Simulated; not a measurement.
CsCl: frozen-core PAW against all-electron methods

```yaml
crystal:
  lattice:
    - [-0.14040, 3.43980, 3.43980]
    - [3.43980, -0.14040, 3.43980]
    - [3.43980, 3.43980, -0.14040]
  atoms:
    - { symbol: Cs, position: [0.00000, 0.00000, 0.00000] }
    - { symbol: Cl, position: [0.50000, 0.50000, 0.50000] }
```

Atoms are numbered in the order listed.

The conventional cell has a = 5.063 Å, b = 5.063 Å, c = 11.673 Å, α = 90.00°, β = 90.00°, γ = 120.00°. Cs (atom 1) has 6 Cl at 3.51 Å as nearest neighbours. Cl (atom 2) has 6 Cs at 3.51 Å as nearest neighbours.

The cell is COD entry 9008620, as deposited and not checked against the literature; nothing was relaxed. The listed cell was then made from it by scaling, straining or moving an atom.

Spin–orbit coupling is left out, though it moves levels of the heavy atoms by tenths of an eV or more.

Levels of theory: DFT, PBE, PAW with the program's default frozen-core files, scalar-relativistic; DFT, PBE, all-electron PAW with datasets made for the crystal, scalar-relativistic; DFT, PBE, all-electron LAPW, scalar-relativistic.

For PAW: a Γ-centred 6×6×6 k mesh, Fermi–Dirac smearing of 0.02 eV, cutoff 420 eV, no spin polarisation. The crystal-made all-electron datasets (AE datasets) take a cutoff of 200 eV at this cell. LAPW targets a basis error of 0.5 meV/atom. The runs share mesh, smearing and spin set-up. Plane-wave (PAW) pressures include the program's estimate of the Pulay term.

Stress and pressure are positive in compression.

The change that made this cell: equal xy, yz and zx engineering shear strains of -4 %.

Spin–orbit coupling is left out, which moves gradients at and beside heavy atoms by some per cent and at worst by a factor of two.

```tsv
quantity	PAW	AE datasets	LAPW
pressure (GPa)	0.30	0.30	0.30
stress yz (GPa)	0.13	0.13	0.13
stress xz (GPa)	0.13	0.13	0.13
stress xy (GPa)	0.13	0.13	0.13
band gap (eV)	4.884	4.884	4.883
field gradient Vzz at Cs1 (10²¹ V/m²)	1.87	1.87	–
field gradient Vzz at Cl2 (10²¹ V/m²)	-0.33	-0.33	–
```

PAW's pressure differs from the LAPW value by about 0.01 GPa or less.

Timing: 3 timed runs behind this (inputs of 2 atoms) took 3.9 to 6.4 s of wall time each, on one thread (processor not recorded). The program was a development build.
